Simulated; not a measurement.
# CoO (R3m): notebook

Runs on CoO. Level: PBEsol. Tasks: single point, equation of state.

All numbers are computed with an electronic-structure code; they aren't measurements. Logs are shortened: lines on timing, memory, paths and dates and some standing lists are left out, and cuts for length are marked.

## Step 1: The crystal as given

Symmetry: R3m, No. 160, trigonal system. The conventional cell has a = 3.204 Å, b = 3.204 Å, c = 7.699 Å, α = 90.00°, β = 90.00°, γ = 120.00°. Co (site symmetry 3m) has 4 O at 1.91 to 1.96 Å as nearest neighbours. Around O (site symmetry 3m) lie 4 Co at 1.91 to 1.96 Å.

Measurements of this composition are mostly on another form, of space group No. 225.

## Step 2: Single point, PBEsol, collinear spin, ferromagnetic start, 10.73 Å³/atom (volume scaled by 0.94)

File input.yaml:

```yaml
crystal:
  lattice:
    - [1.5695123, 0.9061583489, 2.5140792326]
    - [-1.5695123, 0.9061583489, 2.5140792326]
    - [0.0, -1.8123166978, 2.5140792326]
  atoms:
    - { symbol: Co, position: [0.99897832, 0.99897832, 0.99897832], spin: 2.0 }
    - { symbol: O, position: [0.75102103, 0.75102103, 0.75102103] }
hamiltonian:
  xc: pbesol
  pseudopotentials: { kind: paw }
magnetization:
  spin_polarized: true
kpoints:
  mp_grid: { grid: [10, 10, 10] }
scf:
  occupations: { method: fermi_dirac, width: 0.05 }
output:
  forces: true
  stress: true
  eigenvalues: true
  write_density: true
  write_potential: true
  elf: true
  volumetric_format: npy
```

Potentials or basis: built-in PAW.

On the command line:

```sh
$ dft run input.yaml --threads 2 --pin off --max-ram 5632MiB --backend cpu --events-out ev --progress --plain --runs-dir out
```

The log of the run:

```text
Warning: RAYON_NUM_THREADS=2 ignored (pool sized by the plan → 2); use --threads N
Engine: dft, aarch64-unknown-linux-gnu
Pseudopotentials: kind: paw
Pseudopotential: Co, paw, valence charge 17, recommended cutoff 420 eV (normal), Co.paw
Pseudopotential: O, paw, valence charge 6, recommended cutoff 420 eV (normal), O.paw
Functional definition: PBEsol
  exchange = pbesol_x
  correlation = pbesol_c
Crystal: 2 atoms, lattice volume = 21.454 Å³
Basis set: ecut = 420 eV, 411 PW (Γ), exchange–correlation on 48×48×48 points (8 copies of the dense FFT grid, shifted against one another)
Bands: 17, of which v1, the nominal top of the filled ones, is band 12 counted from 1 (11 counted from 0)
Symmetry: 6 space group operations
Space group: R3m (ITA 160), of the structure as read, at distance tolerance 2.8e-5 Å
Magnetic group: BNS 160.65 (UNI 1295), of the structure as read, at distance tolerance 2.8e-5 Å
k-points: 116 of 1000 (time reversal used)
Non-local potential: Co, projectors of the file, l = 0: 3, l = 1: 2, l = 2: 3, l = 3: 1
Non-local potential: O, projectors of the file, l = 0: 2, l = 1: 2, l = 2: 1
PAW form: soft (Blöchl's): semilocal exchange-correlation on the pseudo side does not see the compensation charge
PAW frozen core: Co, regenerated for the run's functional, and the local potential with it (the file was generated under x = pbe(κ = 0.804, μ = 0.2195149727645171), c = pbe(β = 0.06672455060314922))
PAW frozen core: O, regenerated for the run's functional, and the local potential with it (the file was generated under x = pbe(κ = 0.804, μ = 0.2195149727645171), c = pbe(β = 0.06672455060314922))
PAW one-centre angular grid: Co, 590 points (default); XC on 64 Gauss nodes
PAW one-centre angular grid: O, 110 points (default); XC on 64 Gauss nodes
Initial density: superposition of atomic densities (chi_scale 0.1, normalization cell, long waves kept (reshape's long-wave potential 0.00 eV rms))
Starting moments: Σ|m| = 2 μB on 1 of 2 sites
Initial wavefunctions: pseudopotential atomic-orbital guess
Functional: x = pbesol(κ = 0.804, μ = 0.12345679012345678), c = pbesol(β = 0.046)
SCF iter   1: F=—  HF=-5651.254813 eV  |F-HF|=—  |Δ(HF+E_count)|=         —  Δρ=9.31e-2 (↑7.21e-2 ↓9.31e-2)  dr2=4.19e0  dr2_m=7.26e-2  M=1.892 μB ∫|m|=1.893 μB  β_m=0.30  ethr=3.10e-3  ⟨swp⟩=5.6  Hψ=17795  notcnv=0
Mixer restart at iter 1: flushing history
preconditioner: auto → none  [metal: Δε(μ)=0.008 eV  Ē_g=13.233 eV  σ=0.050 eV  W_gap=0.04  n_scr=8 (ndim 8)  ℏωp=31.0 eV  f_vac=0.000  D(μ)=2.48/eV (n_scr^D=26)  sad-step TF]
SCF iter   2: F=—  HF=-5652.081754 eV  |F-HF|=—  |Δ(HF+E_count)|=   8.27e-1  Δρ=4.85e-2 (↑4.85e-2 ↓4.05e-2)  dr2=7.34e-1  dr2_m=1.92e-1  M=2.211 μB ∫|m|=2.214 μB  β_m=0.38  ethr=3.10e-3  ⟨swp⟩=3.0  Hψ=9611  notcnv=0  defer=66
SCF iter   3: F=—  HF=-5652.455934 eV  |F-HF|=—  |Δ(HF+E_count)|=   3.74e-1  Δρ=3.06e-2 (↑2.09e-2 ↓3.06e-2)  dr2=9.06e-2  dr2_m=8.96e-2  M=2.293 μB ∫|m|=2.297 μB  β_m=0.58  ethr=3.10e-3  ⟨swp⟩=2.0  Hψ=6921  notcnv=0  defer=86
SCF iter   4: F=—  HF=-5652.550796 eV  |F-HF|=—  |Δ(HF+E_count)|=         —  Δρ=1.05e-2 (↑1.05e-2 ↓7.81e-3)  dr2=5.92e-3  dr2_m=1.49e-2  M=2.343 μB ∫|m|=2.350 μB  β_m=0.58  ethr=3.94e-4  ⟨swp⟩=2.6  Hψ=7544  notcnv=0  defer=100
Mixer restart at iter 4: flushing history
SCF iter   5: F=—  HF=-5652.569000 eV  |F-HF|=—  |Δ(HF+E_count)|=   1.82e-2  Δρ=9.72e-3 (↑3.94e-3 ↓9.72e-3)  dr2=9.88e-3  dr2_m=5.96e-3  M=2.364 μB ∫|m|=2.372 μB  β_m=0.76  ethr=2.57e-5  ⟨swp⟩=2.2  Hψ=8742  notcnv=0  defer=110
SCF iter   6: F=—  HF=-5652.577125 eV  |F-HF|=—  |Δ(HF+E_count)|=   8.13e-3  Δρ=8.54e-3 (↑8.54e-3 ↓6.16e-3)  dr2=2.49e-2  dr2_m=1.20e-3  M=2.370 μB ∫|m|=2.377 μB  β_m=0.61  ethr=2.57e-5  ⟨swp⟩=2.0  Hψ=7782  notcnv=0  defer=110
SCF iter   7: F=—  HF=-5652.571547 eV  |F-HF|=—  |Δ(HF+E_count)|=   5.58e-3  Δρ=1.65e-3 (↑1.65e-3 ↓1.18e-3)  dr2=1.59e-4  dr2_m=3.53e-4  M=2.393 μB ∫|m|=2.401 μB  β_m=0.65  ethr=2.57e-5  ⟨swp⟩=2.0  Hψ=9590  notcnv=0  defer=128
SCF iter   8: F=—  HF=-5652.571380 eV  |F-HF|=—  |Δ(HF+E_count)|=   1.67e-4  Δρ=6.47e-4 (↑6.47e-4 ↓5.15e-4)  dr2=1.20e-4  dr2_m=1.77e-5  M=2.394 μB ∫|m|=2.402 μB  β_m=0.69  ethr=6.90e-7  ⟨swp⟩=2.1  Hψ=5765  notcnv=0  defer=128
SCF iter   9: F=—  HF=-5652.571502 eV  |F-HF|=—  |Δ(HF+E_count)|=   1.22e-4  Δρ=2.13e-4 (↑2.13e-4 ↓1.51e-4)  dr2=1.12e-5  dr2_m=6.83e-7  M=2.394 μB ∫|m|=2.402 μB  β_m=0.78  ethr=5.21e-7  ⟨swp⟩=2.0  Hψ=5255  notcnv=0  defer=128
SCF iter  10: F=—  HF=-5652.571526 eV  |F-HF|=—  |Δ(HF+E_count)|=   2.44e-5  Δρ=3.48e-5 (↑3.03e-5 ↓3.48e-5)  dr2=6.62e-8  dr2_m=1.90e-7  M=2.394 μB ∫|m|=2.402 μB  β_m=0.89  ethr=4.85e-8  ⟨swp⟩=2.2  Hψ=5773  notcnv=0  defer=128
SCF iter  11: F=—  HF=-5652.571527 eV  |F-HF|=—  |Δ(HF+E_count)|=   2.10e-7  Δρ=1.74e-5 (↑7.60e-6 ↓1.74e-5)  dr2=2.37e-8  dr2_m=2.82e-8  M=2.395 μB ∫|m|=2.402 μB  β_m=0.94  ethr=2.88e-10  ⟨swp⟩=2.1  Hψ=6543  notcnv=0  defer=128
SCF iter  12: F=-5652.571527 eV  HF=-5652.571527 eV  |F-HF|=1.58e-10  |Δ(HF+E_count)|=  7.96e-10  Δρ=1.15e-6 (↑4.89e-7 ↓1.15e-6)  dr2=2.38e-10  dr2_m=4.02e-11  M=2.395 μB ∫|m|=2.403 μB  ethr=1.03e-10  ⟨swp⟩=6.9  Hψ=21326  notcnv=0
SCF 1 converged in 12 iterations: F = -5652.571527 eV  dr2 = 2.38e-10
SCF converged after 12 iterations
Magnetization: 2.3945 μB (12.6973 up, 10.3027 down)
Absolute magnetization: 2.4025 μB (∫|ρ↑−ρ↓|, with the PAW one-centre terms)
Spin contamination: 0.0141 ħ² per cell (⟨S²⟩ above its minimum at these occupations)
Per-site moments (μB) at R_I (Å): [(1.923075105568075, 0.7714380382839596), (0.24851175229692707, 0.7714380382839596)]
Free energy (F): -5652.571527 eV
Harris-Foulkes:  -5652.571527 eV  (|F-HF|=1.58e-10)
Internal energy: -5652.548754 eV  (E = F + TS)
E sigma→0 (E₀):  -5652.560141 eV
Entropy (-TS):   -0.022772 eV (-11.386 meV/atom)
Fermi energy:    11.955911 eV
--- Per-component energies (eV) ---
  E_band       = -349.607413
  E_kinetic    = 620.528972
  E_local      = -3782.412506  (includes V_loc(G=0)·N_el)
  E_nonlocal   = 513.387126
  E_hartree    = 1558.974157
  E_xc         = -226.978686
  E_vxc        = -293.251249  (∫ρ·V_xc dr)
  E_paw        = -1637.476039  (= ΣΔE_a)
  E_vpaw       = -525.810779  (= ΣTr[D̂ρ^β])
  E_aug_tail   = 0.002416  (compensation charges beyond the density's cutoff)
  E_ewald      = -2698.797902
  E_core_change = 0.223707  (= ΣΔE_core)
  E_smearing   = -0.022772  (= −TS)
  E_closure    = 0.000000  (closes the sum)
  Σ components = -5652.571527   (vs F -5652.571527, Δ=0.00e0)
--- Forces (eV/Å), atoms counted from 1 ---
  atom   1  Co    -0.00000000     0.00000000     0.28356626
  atom   2  O     -0.00000000    -0.00000000    -0.28357141
  max |Σ_I F_I| component: 5.15e-6 eV/Å
--- Stress (GPa, compression-positive) ---
       -3.988338       0.000000      -0.000000
        0.000000      -3.988338       0.000000
       -0.000000      -0.000000       1.891860
  P = ⅓ Tr σ = -2.0283 GPa (-20.283 kbar)
--- Band table (eV; the first three rows and the last of 232) ---
  k-point 0 ↑: bands = ["-84.1099", "-47.5465", "-47.5145", "-47.5145", "-8.5786", "5.3591", "5.4113", "5.4113", "9.8032", "9.8032", "12.1231", "12.5090", "12.5090", "12.6763", "26.2685", "26.2685", "26.8777"]
  k-point 1 ↑: bands = ["-84.1097", "-47.5474", "-47.5170", "-47.5149", "-8.5125", "5.2385", "5.4088", "5.4484", "9.7777", "9.7805", "11.9602", "12.4541", "12.5836", "12.9034", "25.2896", "26.3743", "26.9137"]
  k-point 2 ↑: bands = ["-84.1091", "-47.5498", "-47.5230", "-47.5159", "-8.3367", "4.8958", "5.5114", "5.5424", "9.7380", "9.7460", "11.3787", "12.2896", "12.4011", "13.9806", "23.3564", "26.4829", "26.9469"]
  k-point 115 ↓: bands = ["-81.6526", "-45.1962", "-45.1154", "-45.1154", "-7.3424", "4.8664", "6.7052", "6.7052", "11.6479", "11.6479", "11.8022", "13.4729", "13.4729", "18.1670", "20.0722", "26.2645", "26.2645"]
```

Wall time 10 s (2 threads of Arm Neoverse V1, shared host); peak memory 0.38 GiB.

Results:

- Free energy: -5652.5715 eV
- Pressure: -2.0 GPa
- Largest force: 0.284 eV/Å
- Band gap on the k mesh: none (metal or under the smearing width)
- Net moment: 2.39 μB per cell
- Absolute moment: 2.40 μB per cell
- Site moments: Co +1.92; O +0.25 μB

Caveat: the pressure holds a Pulay correction of +0.7 GPa for the finite cutoff; a cell with one magnetic atom can't hold antiferromagnetic order, which such compounds often take; semilocal functionals often make such compounds metallic where correlation or magnetic order opens a gap, which also shifts bond lengths; the PAW data sets come from PBE, with cores solved anew for the run's functional, which leaves a small shift of forces and pressure.

## Step 3: Single point, PBEsol, collinear spin, ferromagnetic start, 10.96 Å³/atom (volume scaled by 0.96)

Edit input.yaml of step 2 so:

```diff
@@ -2,5 +2,5 @@
   lattice:
-    - [1.5695123, 0.9061583489, 2.5140792326]
-    - [-1.5695123, 0.9061583489, 2.5140792326]
-    - [0.0, -1.8123166978, 2.5140792326]
+    - [1.5805655677, 0.912539956, 2.5317845992]
+    - [-1.5805655677, 0.912539956, 2.5317845992]
+    - [0.0, -1.825079912, 2.5317845992]
   atoms:
@@ -21,5 +21 @@
   eigenvalues: true
-  write_density: true
-  write_potential: true
-  elf: true
-  volumetric_format: npy
```

Potentials or basis: built-in PAW.

On the command line:

```sh
$ dft run input.yaml --threads 2 --pin off --max-ram 5632MiB --backend cpu --events-out ev --progress --plain --runs-dir out
```

Wall time 8.7 s (2 threads of Arm Neoverse V1, shared host); peak memory 0.37 GiB.

Results (log left out):

- Free energy: -5652.5631 eV
- Pressure: -3.9 GPa
- Largest force: 0.253 eV/Å
- Band gap on the k mesh: none (metal or under the smearing width)
- Net moment: 2.56 μB per cell
- Absolute moment: 2.57 μB per cell
- Site moments: Co +2.05; O +0.28 μB

Caveat: the pressure holds a Pulay correction of +0.7 GPa for the finite cutoff; a cell with one magnetic atom can't hold antiferromagnetic order, which such compounds often take; semilocal functionals often make such compounds metallic where correlation or magnetic order opens a gap, which also shifts bond lengths; the PAW data sets come from PBE, with cores solved anew for the run's functional, which leaves a small shift of forces and pressure.

## Step 4: Single point, PBEsol, collinear spin, ferromagnetic start, 11.18 Å³/atom (volume scaled by 0.98)

Edit input.yaml of step 3 so:

```diff
@@ -2,5 +2,5 @@
   lattice:
-    - [1.5805655677, 0.912539956, 2.5317845992]
-    - [-1.5805655677, 0.912539956, 2.5317845992]
-    - [0.0, -1.825079912, 2.5317845992]
+    - [1.5914663644, 0.9188335339, 2.5492457344]
+    - [-1.5914663644, 0.9188335339, 2.5492457344]
+    - [0.0, -1.8376670678, 2.5492457344]
   atoms:
@@ -21 +21,5 @@
   eigenvalues: true
+  write_density: true
+  write_potential: true
+  elf: true
+  volumetric_format: npy
```

On the command line:

```sh
$ dft run input.yaml --threads 2 --pin off --max-ram 5632MiB --backend cpu --events-out ev --progress --plain --runs-dir out
```

It took 11 s on 2 threads of Arm Neoverse V1, shared host; peak memory 0.38 GiB.

It converged, with:

| Item | Value |
| --- | --- |
| Free energy | -5652.5492 eV |
| Pressure | -5.9 GPa |
| Largest force | 0.233 eV/Å |
| Band gap on the k mesh | none (metal or under the smearing width) |
| Net moment | 2.69 μB per cell |
| Absolute moment | 2.70 μB per cell |
| Site moments | Co +2.15; O +0.30 μB |

Caveat: the pressure holds a Pulay correction of +0.7 GPa for the finite cutoff; a cell with one magnetic atom can't hold antiferromagnetic order, which such compounds often take; semilocal functionals often make such compounds metallic where correlation or magnetic order opens a gap, which also shifts bond lengths; the PAW data sets come from PBE, with cores solved anew for the run's functional, which leaves a small shift of forces and pressure.

## Step 5: Single point, PBEsol, collinear spin, ferromagnetic start, 11.41 Å³/atom

Edit input.yaml of step 4 so:

```diff
@@ -2,5 +2,5 @@
   lattice:
-    - [1.5914663644, 0.9188335339, 2.5492457344]
-    - [-1.5914663644, 0.9188335339, 2.5492457344]
-    - [0.0, -1.8376670678, 2.5492457344]
+    - [1.6022198417, 0.9250420569, 2.5664708903]
+    - [-1.6022198417, 0.9250420569, 2.5664708903]
+    - [0.0, -1.8500841138, 2.5664708903]
   atoms:
@@ -21,5 +21 @@
   eigenvalues: true
-  write_density: true
-  write_potential: true
-  elf: true
-  volumetric_format: npy
```

On the command line:

```sh
$ dft run input.yaml --threads 2 --pin off --max-ram 5632MiB --backend cpu --events-out ev --progress --plain --runs-dir out
```

It took 9.4 s on 2 threads of Arm Neoverse V1, shared host; peak memory 0.38 GiB.

The run converged. Its results:

```yaml
Free_energy: -5652.5296 eV
Pressure: -7.9 GPa
Largest_force: 0.215 eV/Å
Band_gap_on_the_k_mesh: none (metal or under the smearing width)
Net_moment: 2.79 μB per cell
Absolute_moment: 2.79 μB per cell
Site_moments: Co +2.22; O +0.32 μB
```

Caveat: the pressure holds a Pulay correction of +0.7 GPa for the finite cutoff; a cell with one magnetic atom can't hold antiferromagnetic order, which such compounds often take; semilocal functionals often make such compounds metallic where correlation or magnetic order opens a gap, which also shifts bond lengths; the PAW data sets come from PBE, with cores solved anew for the run's functional, which leaves a small shift of forces and pressure.

## Step 6: Single point, PBEsol, collinear spin, ferromagnetic start, 11.64 Å³/atom (volume scaled by 1.02)

Edit input.yaml of step 5 so:

```diff
@@ -2,5 +2,5 @@
   lattice:
-    - [1.6022198417, 0.9250420569, 2.5664708903]
-    - [-1.6022198417, 0.9250420569, 2.5664708903]
-    - [0.0, -1.8500841138, 2.5664708903]
+    - [1.6128308784, 0.9311683418, 2.5834678816]
+    - [-1.6128308784, 0.9311683418, 2.5834678816]
+    - [0.0, -1.8623366835, 2.5834678816]
   atoms:
```

Potentials or basis: built-in PAW.

On the command line:

```sh
$ dft run input.yaml --threads 2 --pin off --max-ram 5632MiB --backend cpu --events-out ev --progress --plain --runs-dir out
```

It took 9.6 s on 2 threads of Arm Neoverse V1, shared host; peak memory 0.38 GiB.

It converged, with:

- Free energy: -5652.5041 eV
- Pressure: -9.9 GPa
- Largest force: 0.198 eV/Å
- Band gap on the k mesh: none (metal or under the smearing width)
- Net moment: 2.85 μB per cell
- Absolute moment: 2.86 μB per cell
- Site moments: Co +2.28; O +0.33 μB

Caveat: the pressure holds a Pulay correction of +0.7 GPa for the finite cutoff; a cell with one magnetic atom can't hold antiferromagnetic order, which such compounds often take; semilocal functionals often make such compounds metallic where correlation or magnetic order opens a gap, which also shifts bond lengths; the PAW data sets come from PBE, with cores solved anew for the run's functional, which leaves a small shift of forces and pressure.

## Step 7: Single point, PBEsol, collinear spin, ferromagnetic start, 11.87 Å³/atom (volume scaled by 1.04)

Edit input.yaml of step 6 so:

```diff
@@ -2,5 +2,5 @@
   lattice:
-    - [1.6128308784, 0.9311683418, 2.5834678816]
-    - [-1.6128308784, 0.9311683418, 2.5834678816]
-    - [0.0, -1.8623366835, 2.5834678816]
+    - [1.6233040996, 0.9372150589, 2.6002441171]
+    - [-1.6233040996, 0.9372150589, 2.6002441171]
+    - [0.0, -1.8744301178, 2.6002441171]
   atoms:
```

On the command line:

```sh
$ dft run input.yaml --threads 2 --pin off --max-ram 5632MiB --backend cpu --events-out ev --progress --plain --runs-dir out
```

It took 8.9 s on 2 threads of Arm Neoverse V1, shared host; peak memory 0.38 GiB.

The run converged. Its results:

| Item | Value |
| --- | --- |
| Free energy | -5652.4730 eV |
| Pressure | -11.9 GPa |
| Largest force | 0.183 eV/Å |
| Band gap on the k mesh | none (metal or under the smearing width) |
| Net moment | 2.90 μB per cell |
| Absolute moment | 2.91 μB per cell |
| Site moments | Co +2.32; O +0.34 μB |

Caveat: the pressure holds a Pulay correction of +0.7 GPa for the finite cutoff; a cell with one magnetic atom can't hold antiferromagnetic order, which such compounds often take; semilocal functionals often make such compounds metallic where correlation or magnetic order opens a gap, which also shifts bond lengths; the PAW data sets come from PBE, with cores solved anew for the run's functional, which leaves a small shift of forces and pressure.

## Step 8: Single point, PBEsol, collinear spin, ferromagnetic start, 12.10 Å³/atom (volume scaled by 1.06)

Edit input.yaml of step 7 so:

```diff
@@ -2,5 +2,5 @@
   lattice:
-    - [1.6233040996, 0.9372150589, 2.6002441171]
-    - [-1.6233040996, 0.9372150589, 2.6002441171]
-    - [0.0, -1.8744301178, 2.6002441171]
+    - [1.6336438949, 0.9431847425, 2.6168066281]
+    - [-1.6336438949, 0.9431847425, 2.6168066281]
+    - [0.0, -1.886369485, 2.6168066281]
   atoms:
@@ -21 +21,5 @@
   eigenvalues: true
+  write_density: true
+  write_potential: true
+  elf: true
+  volumetric_format: npy
```

On the command line:

```sh
$ dft run input.yaml --threads 2 --pin off --max-ram 5632MiB --backend cpu --events-out ev --progress --plain --runs-dir out
```

Run time: 11 s. Hardware: 2 threads of Arm Neoverse V1, shared host; peak memory 0.39 GiB.

The run converged. Its results:

- Free energy: -5652.4365 eV
- Pressure: -13.7 GPa
- Largest force: 0.166 eV/Å
- Band gap on the k mesh: none (metal or under the smearing width)
- Net moment: 2.94 μB per cell
- Absolute moment: 2.94 μB per cell
- Site moments: Co +2.35; O +0.35 μB

Caveat: the pressure holds a Pulay correction of +0.7 GPa for the finite cutoff; a cell with one magnetic atom can't hold antiferromagnetic order, which such compounds often take; semilocal functionals often make such compounds metallic where correlation or magnetic order opens a gap, which also shifts bond lengths; the PAW data sets come from PBE, with cores solved anew for the run's functional, which leaves a small shift of forces and pressure.

## Step 9: Equation of state, PBEsol, collinear spin, ferromagnetic start

Potentials or basis: built-in PAW.

No new run: the results of the series are fitted here.

Results:

```yaml
Equilibrium_volume: "10.49 Å³/atom (rough: see the caveat)"
Bulk_modulus_at_fixed_shape_and_positions: 85 GPa (rough)
```

Energy against volume, from the lowest point:
| volume (Å³/atom) | energy (meV/atom) |
| --- | --- |
| 10.727 | 0.00 |
| 10.955 | 4.22 |
| 11.183 | 11.15 |
| 11.411 | 20.98 |
| 11.640 | 33.72 |
| 11.868 | 49.24 |
| 12.096 | 67.49 |

Caveat: the fit is doubtful: noisy points or a state that changes with volume; the minimum lies near or beyond the end of the volumes run; the cell was scaled at fixed shape and fractional positions, which overstates the stiffness of a crystal with free parameters, most of all of layers and chains.
